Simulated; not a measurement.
NbRu: the effect of functional

Crystal: NbRu.

```
CELL_PARAMETERS angstrom
3.05884 0.00000 0.00000
0.00000 3.05884 0.00000
0.00000 0.00000 3.44629
ATOMIC_POSITIONS crystal
Ru 0.50000 0.50000 0.50000
Nb 0.00000 0.00000 0.00000
```

The cell isn't the ideal one: volume scaled by 1.06.

Alike in all runs:

| Quantity | Value |
| --- | --- |
| Program | unnamed code |
| Task | single point |
| Potentials or basis | all-electron LAPW, scalar-relativistic |
| Basis error allowed | 0.001 eV/atom |
| k mesh | 9 × 9 × 8 |
| Occupations | fermi-dirac, width 0.05 eV |
| Spin | no spin polarisation |

```csv
functional,cutoff,pressure (GPa)
LDA,245 eV (chosen from the basis error),?
PBEsol,246 eV (chosen from the basis error),-9.5
r2SCAN,246 eV (chosen from the basis error),-5.0
```

Question: What does the run with functional LDA give?

Answer: Pressure -14.0 GPa.

Wall time of the runs with 2 atoms in the input: LDA single point, 25 s; PBEsol single point, 28 s; r2SCAN single point, 33 s. They ran on one thread of Arm Neoverse V1. This isn't a like-for-like benchmark. The hosts were shared, so the times are rough. The program was a development build.
